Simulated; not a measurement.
# LDA, PBE, PBEsol and r²SCAN on ZnAg

```
Zn Ag
1.0
     3.15600    0.00000    0.00000
     0.00000    3.15600    0.00000
     0.00000    0.00000    3.15600
Zn Ag
1 1
Direct
  0.50000 0.50000 0.50000
  0.00000 0.00000 0.00000
```

Atom numbers follow the list: Zn1, Ag2.

The conventional cell has a = 3.156 Å, b = 3.156 Å, c = 3.156 Å, α = 90.00°, β = 90.00°, γ = 90.00°. Around Zn (atom 1) lie 8 Ag at 2.73 Å. Around Ag (atom 2) lie 8 Zn at 2.73 Å.

The cell is COD entry 9008800, as deposited and not checked against the literature; nothing was relaxed.

One fixed cell is solved with several functionals by LAPW (all electrons), scalar-relativistically. A positive pressure means that the functional wants a larger cell.

Numerical set-up: a Γ-centred 12×12×12 k mesh, Fermi–Dirac smearing of 0.03 eV, basis error target 0.25 meV/atom, no spin polarisation.

Question: Order the settings by the pressure that they give at this fixed cell, lowest first.
A. PBE
B. LDA
C. r²SCAN
D. PBEsol

Answer: B (-8.07 GPa), D (-3.74 GPa), C (-1.34 GPa), A (2.69 GPa).

```
setting  P (GPa)  lowest level at Γ above −25 eV, from the valence-band top or, without a gap, the Fermi level (eV)
    PBE     2.69                                                                                              -9.43
    LDA    -8.07                                                                                              -9.46
 PBEsol    -3.74                                                                                              -9.44
 r²SCAN    -1.34                                                                                              -9.77
```

Timing: 4 timed runs behind this (inputs of 2 atoms) needed 16 to 35 s of wall time each, on one thread of AMD EPYC 7R43 (Zen 3), where recorded. Launch command of the longest: `dft run input.yaml --threads 1 --pin off --max-ram 2048MiB --backend cpu --events-out ev --progress --plain --runs-dir out`. Some hosts were shared with other jobs. The program was a development build.
